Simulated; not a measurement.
Runs of the program on CuPt. Symmetry: R-3m, No. 166, trigonal system. The conventional cell has a = 2.725 Å, b = 2.725 Å, c = 12.733 Å, α = 90.00°, β = 90.00°, γ = 120.00°. Pt (site symmetry -3m) has 6 Cu at 2.64 Å and 6 Pt at 2.72 Å as nearest neighbours. Cu (site symmetry -3m) is surrounded by 6 Pt at 2.64 Å and 6 Cu at 2.72 Å. The cell comes from a database or a generator and needn't be the stable form of this composition.

| task | level | potentials or basis | cutoff (eV) | basis error allowed | pressure (GPa) | V0 of scaled cells (Å³/atom) | B0 (GPa) |
| --- | --- | --- | --- | --- | --- | --- | --- |
| band structure | PBEsol | all-electron LAPW, scalar-relativistic | 288 | 0.001 eV/atom | -3.9 | - | - |
| band structure | PBEsol | all-electron LAPW, non-relativistic | 287 | 0.001 eV/atom | 17.1 | - | - |
| equation of state | r2SCAN | all-electron LAPW, scalar-relativistic | - | 0.001 eV/atom | - | 13.62 | 217 |
| band structure | LDA | all-electron LAPW, scalar-relativistic | 288 | 0.001 eV/atom | -9.6 | - | - |
| equation of state | LDA | all-electron LAPW, scalar-relativistic | - | 0.001 eV/atom | - | (a) | 249 |
| equation of state | PBEsol | all-electron LAPW, scalar-relativistic | - | 0.001 eV/atom | - | (b) | 229 |
| band structure | r2SCAN | all-electron LAPW, scalar-relativistic | 288 | 0.001 eV/atom | -0.4 | - | - |
| band structure | PBEsol | all-electron LAPW, inner shells corrected to Dirac's equation | 288 | 0.001 eV/atom | -3.8 | - | - |
| band structure | PBEsol | all-electron PAW datasets made for the crystal | 300 | - | -3.9 | - | - |

Alike in all rows: no spin polarisation; cell as given; k mesh 11 × 11 × 11; smearing fermi-dirac 0.05 eV.

Fill in the values left out.

(a) 13.07; (b) 13.40.

Caveats: the cell was scaled at fixed shape and fractional positions, which overstates the stiffness of a crystal with free parameters, most of all of layers and chains (some runs); relativity is left out, which matters for the heavier elements (some runs).

Not every run made on this cell is shown here.

Wall-clock times with 2 atoms in the input: PBEsol band structure (4 runs), 23 to 63 s each; LDA band structure, 62 s; r2SCAN band structure, 97 s; PBEsol equation of state, 6.9 min; LDA equation of state, 6.9 min; r2SCAN equation of state, 8.8 min. They ran on one thread of various Arm Neoverse and Intel Xeon processors. This isn't a like-for-like benchmark. The hosts were shared, and the program was a development build.
